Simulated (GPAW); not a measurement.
Runs of GPAW 26.7.0 on C. The structure is hexagonal, space group P6_3/mmc (No. 194). Conventional cell: a = 2.522 Å, b = 2.522 Å, c = 8.237 Å, α = 90.00°, β = 90.00°, γ = 120.00°. C (site symmetry 3m) is surrounded by 4 C at 1.54 Å. C (site symmetry 3m) has 4 C at 1.54 Å as nearest neighbours. This is a hexagonal form of diamond, not graphite.

| task | level | potentials or basis | cell | optimizer | fmax | max steps | target pressure | band path | gap on the mesh (eV) | pressure (GPa) | V0 of scaled cells (Å³/atom) | B0 (GPa) | largest force (eV/Å) |
| --- | --- | --- | --- | --- | --- | --- | --- | --- | --- | --- | --- | --- | --- |
| relaxation of cell and atoms | BP86+D3 | PAW data sets generated in the run's folder for this functional, pw | relaxed to 10 GPa | LBFGS | 0.02 eV/Å | 40 | 10 GPa | - | 4.65 | 10.3 | - | - | 0.01 |
| equation of state | C09-vdW | GPAW PAW data sets (gpaw-data 1.2.1), pw | as given | - | - | - | - | - | - | - | 5.66 | (a) | - |
| equation of state | vdW-DF2 | GPAW PAW data sets (gpaw-data 1.2.1), pw | as given | - | - | - | - | - | - | - | 5.87 | 400 | - |
| band structure | r4SCAN | GPAW PAW data sets (gpaw-data 1.2.1), pw | as given | - | - | - | - | GMKGALHA,LM,KH | 4.71 | (b) | - | - | 0.42 |
| equation of state | vdW-DF | GPAW PAW data sets (gpaw-data 1.2.1), pw | as given | - | - | - | - | - | - | - | 5.84 | 408 | - |

Alike in all rows: no spin polarisation; k mesh 7 × 7 × 2; cutoff (eV) 800; smearing fermi-dirac 0.05 eV; the mesh is coarse, so values aren't converged.

Fill in the values left out.

(a) 444; (b) -3.8.

Caveats: some runs use coarse meshes; the PAW data sets were made with another functional, which shifts forces and pressure a little (some runs); the cell was scaled at fixed shape and fractional positions, which overstates the stiffness of a crystal with free parameters, most of all of layers and chains (some runs); the real-space grid changes only in steps as the cell moves (some runs); an odd mesh through Γ misses points on the zone boundary, where band edges often lie (some runs).

Runs at the PBE level aren't shown here.

Wall time of the runs with 8 atoms in the input: BP86+D3 cell relaxation, 2 min; C09-vdW equation of state, 2.5 min; vdW-DF equation of state, 2.7 min; vdW-DF2 equation of state, 2.7 min; r4SCAN band structure, 4.5 min. They ran on one thread of AMD EPYC 7B13 (Zen 3) or Arm Neoverse V2. This isn't a like-for-like benchmark. The hosts were shared, so the times are rough.
